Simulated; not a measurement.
# HfSeS (P3m1): a series of runs

One crystal, HfSeS, is run at these levels: PBE; tasks: single point.

Program: an electronic-structure code. These are calculated values, not measurements. Logs are shortened: lines on timing, memory, paths and dates and some standing lists are left out, and cuts for length are marked.

### Step 1. The crystal as given

It takes space group P3m1 (No. 156, trigonal). The conventional cell has a = 3.702 Å, b = 3.702 Å, c = 6.283 Å, α = 90.00°, β = 90.00°, γ = 120.00°. Around Hf (site symmetry 3m) lie 3 S at 2.54 Å and 3 Se at 2.67 Å. Se (site symmetry 3m) is surrounded by 3 Hf at 2.67 Å. S (site symmetry 3m) is surrounded by 3 Hf at 2.54 Å.

The cell comes from a database or a generator and needn't be the stable form of this composition.

### Step 2. Single point, PBE, 23.37 Å³/atom (volume scaled by 0.94)

Input file input.yaml:

```yaml
crystal:
  lattice:
    - [3.6264677078, 0.0, 0.0]
    - [-1.8132338539, 3.140613161, 0.0]
    - [0.0, 0.0, 6.1548975192]
  atoms:
    - { symbol: Hf, position: [0.0, 0.0, 0.98812109] }
    - { symbol: Se, position: [0.3333333333, 0.6666666667, 0.24248426] }
    - { symbol: S, position: [0.6666666667, 0.3333333333, 0.76939465] }
kpoints:
  mp_grid: { grid: [8, 8, 5] }
scf:
  occupations: { method: fermi_dirac, width: 0.05 }
hamiltonian:
  xc: pbe
  pseudopotentials: { kind: all_electron, lapw: { basis_error: 0.001 } }
output:
  forces: true
  stress: true
  eigenvalues: true
```

Potentials or basis: all-electron LAPW, scalar-relativistic.

Command:

```bash
dft run input.yaml --threads 2 --pin off --max-ram 6144MiB --backend cpu --events-out ev --progress --plain --runs-dir out
```

The log of the run:

```text
Warning: RAYON_NUM_THREADS=2 ignored (pool sized by the plan → 2); use --threads N
LAPW: plane waves up to 8.785 Å⁻¹, error target 1.0e-3 eV per atom; small_component_spin mean_spin; S in spheres of 1.106 Å, 14 of its electrons in bands, Dirac shells []; Se in spheres of 1.232 Å, 24 of its electrons in bands, Dirac shells []; Hf in spheres of 1.383 Å, 42 of its electrons in bands, Dirac shells [] (how accurate: hamiltonian.pseudopotentials.lapw.basis_error, Limitations)
Engine: dft, aarch64-unknown-linux-gnu
Pseudopotentials: kind: all_electron
Pseudopotential: Hf, LAPW, valence charge 42, lapw/all_electron/scalar/gaussian/Hf, Koelling and Harmon's equation, gaussian nucleus
Pseudopotential: Se, LAPW, valence charge 24, lapw/all_electron/scalar/gaussian/Se, Koelling and Harmon's equation, gaussian nucleus
Pseudopotential: S, LAPW, valence charge 14, lapw/all_electron/scalar/gaussian/S, Koelling and Harmon's equation, gaussian nucleus
Functional definition: PBE
  parameter kappa = 0.804
  parameter beta = 0.06672455060314922
  exchange = pbe_x(kappa = kappa, mu = beta*pi^2/3)
  correlation = pbe_c(beta = beta)
Crystal: 3 atoms, lattice volume = 70.100 Å³
Basis set: ecut = 294.0092482776621 eV, 785 PW (Γ), exchange–correlation at level 2
Bands: 48, of which v1, the nominal top of the filled ones, is band 40 counted from 1 (39 counted from 0)
Symmetry: 6 space group operations
Space group: P3m1 (ITA 156), of the structure as read, at distance tolerance 4.1e-5 Å
k-points: 40 of 320 (time reversal used)
Non-local potential: Hf, projectors of the file, none
Non-local potential: Se, projectors of the file, none
Non-local potential: S, projectors of the file, none
Initial density: superposition of atomic densities (chi_scale 0.1, normalization cell, long waves kept (reshape's long-wave potential 0.19 eV rms))
Initial wavefunctions: plane waves of lowest kinetic energy (no species holds an atomic orbital)
Functional: x = pbe(κ = 0.804, μ = 0.2195149727645171), c = pbe(β = 0.06672455060314922)
iter 1 solved again at ethr=2.28e-3 eV; its pass at ethr=1.00e-1 eV (dr2=1.83e0 eV) is discarded
SCF iter   1: F=—  HF=-487243.445988 eV  |F-HF|=—  |Δ(HF+E_count)|=         —  Δρ=4.24e-2  dr2=1.83e0  ethr=2.28e-3  ⟨swp⟩=2.0  Hψ=12019  notcnv=0
preconditioner: auto → Resta (q_TF=auto, 2.789 Å⁻¹)  ε∞=3.4  [insulator: Δε(μ)=1.362 eV  Ē_g=17.053 eV  σ=0.050 eV  W_gap=1.00  n_scr=22 (ndim 8)  ℏωp=26.6 eV  f_vac=0.200  D(μ)=0.00/eV (n_scr^D=0)  ε∞_Penn≈3.4]
SCF iter   2: F=—  HF=-487242.866350 eV  |F-HF|=—  |Δ(HF+E_count)|=   5.80e-1  Δρ=1.77e-2  dr2=3.65e-1  ethr=2.28e-3  ⟨swp⟩=2.4  Hψ=5821  notcnv=0
SCF iter   3: F=—  HF=-487242.819980 eV  |F-HF|=—  |Δ(HF+E_count)|=   4.64e-2  Δρ=1.07e-2  dr2=1.16e-1  ethr=4.56e-4  ⟨swp⟩=2.1  Hψ=5931  notcnv=0
SCF iter   4: F=—  HF=-487242.801161 eV  |F-HF|=—  |Δ(HF+E_count)|=         —  Δρ=3.76e-3  dr2=1.37e-2  ethr=1.45e-4  ⟨swp⟩=2.0  Hψ=5923  notcnv=0
the basis was enlarged: its passes take 267.8 KiB over the memory plan, 2 of 2 planned eigensolver slots
iter 5 solved again at ethr=1.62e-6 eV; its pass at ethr=1.72e-5 eV (dr2=1.29e-3 eV) is discarded
SCF iter   5: F=—  HF=-487242.798979 eV  |F-HF|=—  |Δ(HF+E_count)|=   2.18e-3  Δρ=1.19e-3  dr2=1.30e-3  ethr=1.62e-6  ⟨swp⟩=2.0  Hψ=9545  notcnv=0
SCF iter   6: F=—  HF=-487242.800120 eV  |F-HF|=—  |Δ(HF+E_count)|=   1.14e-3  Δρ=4.19e-4  dr2=1.60e-4  ethr=1.62e-6  ⟨swp⟩=3.0  Hψ=5804  notcnv=0
SCF iter   7: F=—  HF=-487242.800350 eV  |F-HF|=—  |Δ(HF+E_count)|=   2.29e-4  Δρ=1.75e-4  dr2=3.10e-5  ethr=2.01e-7  ⟨swp⟩=3.0  Hψ=5813  notcnv=0
SCF iter   8: F=—  HF=-487242.800392 eV  |F-HF|=—  |Δ(HF+E_count)|=   4.28e-5  Δρ=6.86e-5  dr2=5.48e-6  ethr=3.87e-8  ⟨swp⟩=3.0  Hψ=5833  notcnv=0
SCF iter   9: F=—  HF=-487242.800408 eV  |F-HF|=—  |Δ(HF+E_count)|=   1.54e-5  Δρ=1.78e-5  dr2=3.82e-7  ethr=6.86e-9  ⟨swp⟩=3.0  Hψ=5925  notcnv=0
SCF iter  10: F=-487242.800409 eV  HF=-487242.800409 eV  |F-HF|=4.83e-8  |Δ(HF+E_count)|=   8.29e-7  Δρ=7.32e-6  dr2=5.54e-8  ethr=4.77e-10  ⟨swp⟩=3.0  Hψ=5905  notcnv=0
SCF 1 converged in 10 iterations: F = -487242.800409 eV  dr2 = 5.54e-8
SCF converged after 10 iterations
Free energy (F): -487242.800409 eV
Harris-Foulkes:  -487242.800409 eV  (|F-HF|=4.83e-8)
Internal energy: -487242.800370 eV  (E = F + TS)
E sigma→0 (E₀):  -487242.800389 eV
Entropy (-TS):   -0.000039 eV (-0.013 meV/atom)
Fermi energy:    11.076761 eV
--- Per-component energies (eV) ---
  E_band       = -7030.724952
  E_kinetic    = 535095.869359
  E_xc         = -11511.477973
  E_electrostatic = -1010827.191755  (all electrons and nuclei)
  E_smearing   = -0.000039  (= −TS)
  E_closure    = 0.000000  (closes the sum)
  E_atoms      = -487223.675478  (free atoms, spherical and without spin; not in F)
  Σ components = -487242.800409   (vs F -487242.800409, Δ=0.00e0)
  Basis errors (estimates in eV, not in F): energy 3.5e-4 per atom: plane waves 3.1e-4 (1.7e-4 summed), levels above the bands 1.2e-76, relativity 7.5e-8, radial functions 4.7e-5, core shells 7.9e-8; eigenvalues (radial functions only) 1.9e-6; not estimated: angular momenta, meshes, grids; target (lapw.basis_error) 1.0e-3; muffin-tin radii S 1.106 Å, Se 1.232 Å, Hf 1.383 Å
--- Forces (eV/Å), atoms counted from 1 ---
  atom   1  Hf     0.00000000    -0.00000000    -0.13582014
  atom   2  Se     0.00000000    -0.00000000     1.13482859
  atom   3  S     -0.00000000     0.00000000    -0.99907819
  max |Σ_I F_I| component: 6.97e-5 eV/Å
--- Stress (GPa, compression-positive) ---
        8.011693       0.000000       0.000000
        0.000000       8.011693      -0.000000
        0.000000      -0.000000       8.171097
  P = ⅓ Tr σ = 8.0648 GPa (80.648 kbar)
--- Band table (eV; the first three rows and the last of 40) ---
  k-point 0: bands = ["-363.0029", "-363.0029", "-363.0006", "-196.2693", "-194.2139", "-190.8817", "-190.8817", "-190.8806", "-190.8555", "-190.8555", "-138.9811", "-138.9781", "-138.9781", "-135.7396", "-135.7396", "-135.7330", "-51.4520", "-35.9678", "-35.9678", "-35.9591", "-35.9591", "-35.9553", "-20.1785", "-20.0654", "-20.0654", "-2.9770", "-1.7202", "-1.4110", "-1.3946", "-1.3946", "-1.3832", "-1.3832", "-1.3734", "-0.9766", "5.5727", "7.5545", "7.5545", "10.3716", "10.7536", "10.7536", "12.3166", "12.3166", "12.9399", "15.7171", "16.1168", "16.1168", "16.3363", "20.0492"]
  k-point 1: bands = ["-363.0029", "-363.0029", "-363.0006", "-196.2693", "-194.2139", "-190.8817", "-190.8817", "-190.8806", "-190.8555", "-190.8555", "-138.9811", "-138.9781", "-138.9781", "-135.7396", "-135.7396", "-135.7330", "-51.4520", "-35.9678", "-35.9678", "-35.9591", "-35.9591", "-35.9553", "-20.1785", "-20.0654", "-20.0654", "-2.9270", "-1.7561", "-1.4110", "-1.3946", "-1.3946", "-1.3832", "-1.3832", "-1.3734", "-1.0345", "5.8307", "7.5624", "7.5624", "9.7869", "10.7201", "10.7201", "12.3074", "12.3074", "13.1291", "16.0301", "16.2281", "16.2281", "16.6484", "20.1081"]
  k-point 2: bands = ["-363.0029", "-363.0029", "-363.0006", "-196.2693", "-194.2139", "-190.8817", "-190.8817", "-190.8806", "-190.8555", "-190.8555", "-138.9811", "-138.9781", "-138.9781", "-135.7396", "-135.7396", "-135.7330", "-51.4520", "-35.9678", "-35.9678", "-35.9591", "-35.9591", "-35.9553", "-20.1786", "-20.0654", "-20.0654", "-2.8329", "-1.8343", "-1.4111", "-1.3946", "-1.3946", "-1.3832", "-1.3832", "-1.3734", "-1.1184", "6.3775", "7.5752", "7.5752", "8.8662", "10.6670", "10.6670", "12.2922", "12.2922", "13.2831", "16.3633", "16.4212", "16.4212", "17.6432", "19.7540"]
  k-point 39: bands = ["-363.0029", "-363.0029", "-363.0006", "-196.2693", "-194.2139", "-190.8817", "-190.8817", "-190.8806", "-190.8555", "-190.8555", "-138.9811", "-138.9781", "-138.9781", "-135.7396", "-135.7396", "-135.7330", "-51.4446", "-35.9674", "-35.9671", "-35.9591", "-35.9588", "-35.9545", "-20.2352", "-20.1778", "-20.1294", "-1.6856", "-1.5535", "-1.4008", "-1.3984", "-1.3935", "-1.3892", "-1.3793", "-1.2096", "-1.0118", "6.0358", "6.6688", "7.1473", "8.1558", "8.4777", "8.8384", "12.7950", "13.7910", "14.0783", "16.0823", "17.1092", "18.0799", "18.6069", "19.5363"]
```

Wall time 44 s (2 threads of Arm Neoverse V1, shared host); peak memory 0.49 GiB.

Results:

| Item | Value |
| --- | --- |
| Free energy | -487242.8004 eV |
| Pressure | 8.1 GPa |
| Largest force | 1.135 eV/Å |
| Band gap on the k mesh | 0.68 eV, indirect (least direct gap 1.56 eV) |

Caveat: spin-orbit coupling is left out, which moves the levels of the heavy elements; an odd mesh through Γ misses points on the zone boundary, where band edges often lie; this functional lacks dispersion, which binds the layers, so the pressure and a relaxed spacing across them are unreliable; forces of over 1 eV/Å show positions far from the minimum, so gaps and moduli don't describe the material at rest.

### Step 3. Single point, PBE, 23.86 Å³/atom (volume scaled by 0.96)

input.yaml, as its differences from that of step 2:

```diff
@@ -2,5 +2,5 @@
   lattice:
-    - [3.6264677078, 0.0, 0.0]
-    - [-1.8132338539, 3.140613161, 0.0]
-    - [0.0, 0.0, 6.1548975192]
+    - [3.6520070542, 0.0, 0.0]
+    - [-1.8260035272, 3.1627308838, 0.0]
+    - [0.0, 0.0, 6.198243296]
   atoms:
```

Potentials or basis: all-electron LAPW, scalar-relativistic.

Command:

```bash
dft run input.yaml --threads 2 --pin off --max-ram 6144MiB --backend cpu --events-out ev --progress --plain --runs-dir out
```

Wall time 47 s (2 threads of Arm Neoverse V1, shared host); peak memory 0.49 GiB.

The run converged. Its results:

| Quantity | Value |
| --- | --- |
| Free energy | -487242.8646 eV |
| Pressure | 5.8 GPa |
| Largest force | 0.842 eV/Å |
| Band gap on the k mesh | 0.72 eV, indirect (least direct gap 1.59 eV) |

Caveat: spin-orbit coupling is left out, which moves the levels of the heavy elements; an odd mesh through Γ misses points on the zone boundary, where band edges often lie; this functional lacks dispersion, which binds the layers, so the pressure and a relaxed spacing across them are unreliable.

### Step 4. Single point, PBE, 24.36 Å³/atom (volume scaled by 0.98)

input.yaml, as its differences from that of step 3:

```diff
@@ -2,5 +2,5 @@
   lattice:
-    - [3.6520070542, 0.0, 0.0]
-    - [-1.8260035272, 3.1627308838, 0.0]
-    - [0.0, 0.0, 6.198243296]
+    - [3.6771941057, 0.0, 0.0]
+    - [-1.8385970529, 3.1845435102, 0.0]
+    - [0.0, 0.0, 6.2409911524]
   atoms:
```

Command:

```bash
dft run input.yaml --threads 2 --pin off --max-ram 6144MiB --backend cpu --events-out ev --progress --plain --runs-dir out
```

Wall time 48 s (2 threads of Arm Neoverse V1, shared host); peak memory 0.49 GiB.

It converged, with:

* Free energy: -487242.9086 eV
* Pressure: 3.7 GPa
* Largest force: 0.569 eV/Å
* Band gap on the k mesh: 0.76 eV, indirect (least direct gap 1.60 eV)

Caveat: spin-orbit coupling is left out, which moves the levels of the heavy elements; an odd mesh through Γ misses points on the zone boundary, where band edges often lie; this functional lacks dispersion, which binds the layers, so the pressure and a relaxed spacing across them are unreliable.

### Step 5. Single point, PBE, 24.86 Å³/atom

input.yaml, as its differences from that of step 4:

```diff
@@ -2,5 +2,5 @@
   lattice:
-    - [3.6771941057, 0.0, 0.0]
-    - [-1.8385970529, 3.1845435102, 0.0]
-    - [0.0, 0.0, 6.2409911524]
+    - [3.7020407655, 0.0, 0.0]
+    - [-1.8510203828, 3.2060613488, 0.0]
+    - [0.0, 0.0, 6.2831612907]
   atoms:
```

Command:

```bash
dft run input.yaml --threads 2 --pin off --max-ram 6144MiB --backend cpu --events-out ev --progress --plain --runs-dir out
```

It took 47 s on 2 threads of Arm Neoverse V1, shared host; peak memory 0.49 GiB.

The run converged. Its results:

- Free energy: -487242.9343 eV
- Pressure: 1.8 GPa
- Largest force: 0.315 eV/Å
- Band gap on the k mesh: 0.80 eV, indirect (least direct gap 1.62 eV)

Caveat: spin-orbit coupling is left out, which moves the levels of the heavy elements; an odd mesh through Γ misses points on the zone boundary, where band edges often lie; this functional lacks dispersion, which binds the layers, so the pressure and a relaxed spacing across them are unreliable.

### Step 6. Single point, PBE, 25.36 Å³/atom (volume scaled by 1.02)

input.yaml, as its differences from that of step 5:

```diff
@@ -2,5 +2,5 @@
   lattice:
-    - [3.7020407655, 0.0, 0.0]
-    - [-1.8510203828, 3.2060613488, 0.0]
-    - [0.0, 0.0, 6.2831612907]
+    - [3.7265583063, 0.0, 0.0]
+    - [-1.8632791532, 3.2272941619, 0.0]
+    - [0.0, 0.0, 6.324772843]
   atoms:
```

Potentials or basis: all-electron LAPW, scalar-relativistic.

Command:

```bash
dft run input.yaml --threads 2 --pin off --max-ram 6144MiB --backend cpu --events-out ev --progress --plain --runs-dir out
```

It took 47 s on 2 threads of Arm Neoverse V1, shared host; peak memory 0.49 GiB.

The run converged. Its results:

```yaml
Free_energy: -487242.9434 eV
Pressure: 0.1 GPa
Largest_force: 0.082 eV/Å
Band_gap_on_the_k_mesh: 0.83 eV, indirect (least direct gap 1.63 eV)
```

Caveat: spin-orbit coupling is left out, which moves the levels of the heavy elements; an odd mesh through Γ misses points on the zone boundary, where band edges often lie; this functional lacks dispersion, which binds the layers, so the pressure and a relaxed spacing across them are unreliable.

### Step 7. Single point, PBE, 25.85 Å³/atom (volume scaled by 1.04)

input.yaml, as its differences from that of step 6:

```diff
@@ -2,5 +2,5 @@
   lattice:
-    - [3.7265583063, 0.0, 0.0]
-    - [-1.8632791532, 3.2272941619, 0.0]
-    - [0.0, 0.0, 6.324772843]
+    - [3.7507574149, 0.0, 0.0]
+    - [-1.8753787075, 3.2482512048, 0.0]
+    - [0.0, 0.0, 6.3658439474]
   atoms:
```

Command:

```bash
dft run input.yaml --threads 2 --pin off --max-ram 6144MiB --backend cpu --events-out ev --progress --plain --runs-dir out
```

It took 48 s on 2 threads of Arm Neoverse V1, shared host; peak memory 0.48 GiB.

It converged, with:

| Property | Result |
| --- | --- |
| Free energy | -487242.9374 eV |
| Pressure | -1.4 GPa |
| Largest force | 0.212 eV/Å |
| Band gap on the k mesh | 0.86 eV, indirect (least direct gap 1.64 eV) |

Caveat: spin-orbit coupling is left out, which moves the levels of the heavy elements; an odd mesh through Γ misses points on the zone boundary, where band edges often lie; this functional lacks dispersion, which binds the layers, so the pressure and a relaxed spacing across them are unreliable.

### Step 8. Single point, PBE, 26.35 Å³/atom (volume scaled by 1.06)

input.yaml, as its differences from that of step 7:

```diff
@@ -2,5 +2,5 @@
   lattice:
-    - [3.7507574149, 0.0, 0.0]
-    - [-1.8753787075, 3.2482512048, 0.0]
-    - [0.0, 0.0, 6.3658439474]
+    - [3.7746482336, 0.0, 0.0]
+    - [-1.8873241169, 3.2689412607, 0.0]
+    - [0.0, 0.0, 6.4063918173]
   atoms:
```

Command:

```bash
dft run input.yaml --threads 2 --pin off --max-ram 6144MiB --backend cpu --events-out ev --progress --plain --runs-dir out
```

It took 48 s on 2 threads of Arm Neoverse V1, shared host; peak memory 0.48 GiB.

It converged, with:

- Free energy: -487242.9177 eV
- Pressure: -2.8 GPa
- Largest force: 0.406 eV/Å
- Band gap on the k mesh: 0.89 eV, indirect (least direct gap 1.65 eV)

Caveat: spin-orbit coupling is left out, which moves the levels of the heavy elements; an odd mesh through Γ misses points on the zone boundary, where band edges often lie; this functional lacks dispersion, which binds the layers, so the pressure and a relaxed spacing across them are unreliable.

### Step 9. The reference run

An earlier run on the cell as given: functional PBE; potentials or basis all-electron LAPW, scalar-relativistic; cutoff 278 eV (chosen from the basis error); basis error allowed 0.001 eV/atom; k mesh 8 × 8 × 5; occupations fermi-dirac, width 0.05 eV; no spin polarisation.

* Pressure: 1.8 GPa
* Largest force: 0.315 eV/Å
* Band gap on the k mesh: 0.80 eV, indirect (least direct gap 1.62 eV)
* Loewdin charges: Hf +0.74; Se -0.26; S -0.34 e
